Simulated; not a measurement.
Crystal: TlBiSe2.

```
Bi Tl Se
1.0
     2.14116    1.23620    7.58498
    -2.14116    1.23620    7.58498
     0.00000   -2.47240    7.58498
Bi Tl Se
1 1 2
Direct
  0.00000 0.00000 0.00000
  0.50000 0.50000 0.50000
  0.26120 0.26120 0.26120
  0.73880 0.73880 0.73880
```

The cell comes from a database or a generator and needn't be the stable form of this composition.

```yaml
Program: an electronic-structure code
Task: relaxation of cell and atoms
Functional: PBEsol
Potentials_or_basis: built-in PAW
Cutoff: "420 eV (not typed: the program's choice for these potentials)"
k_mesh: 7 × 7 × 7
Occupations: fermi-dirac, width 0.05 eV
Spin: no spin polarisation
```

At the start: volume 30.12 Å³/atom.

How do energy, volume and symmetry change on relaxing?

It ends after 6 steps and the volume is 28.74 Å³/atom (-4.6 %); space group R-3m (No. 166, to 0.05 Å).

The path:
```csv
step,energy change (eV),largest force (eV/Å),volume (Å³)
1,0.0000,0.0439,120.46
2,-0.0249,0.1909,115.00
3,-0.0315,0.0214,115.02
4,-0.0327,0.0020,115.08
5,-0.0328,0.0003,114.95
6,-0.0320,0.0004,114.95
```

Final structure:
```
Bi Tl Se
1.0
     2.11951    1.22370    7.38688
    -2.11951    1.22370    7.38688
     0.00000   -2.44740    7.38688
Bi Tl Se
1 1 2
Direct
  0.00000 0.00000 0.00000
  0.50000 0.50000 0.50000
  0.25907 0.25907 0.25907
  0.74093 0.74093 0.74093
```

Caveat: the plane-wave basis is chosen anew once the cell has moved, so the energies of steps on either side of that aren't comparable; the PAW data sets come from PBE, with cores solved anew for the run's functional, which leaves a small shift of forces and pressure.

Time and hardware: the PBEsol cell relaxation behind this (4 atoms in its input) took 24 s of wall time on 2 threads of Arm Neoverse V2, with a peak memory of 0.51 GiB. Launch command: `dft run input.yaml --threads 2 --pin off --max-ram 5120MiB --backend cpu --events-out ev --progress --plain --runs-dir out`. The host was shared, and the program was a development build.
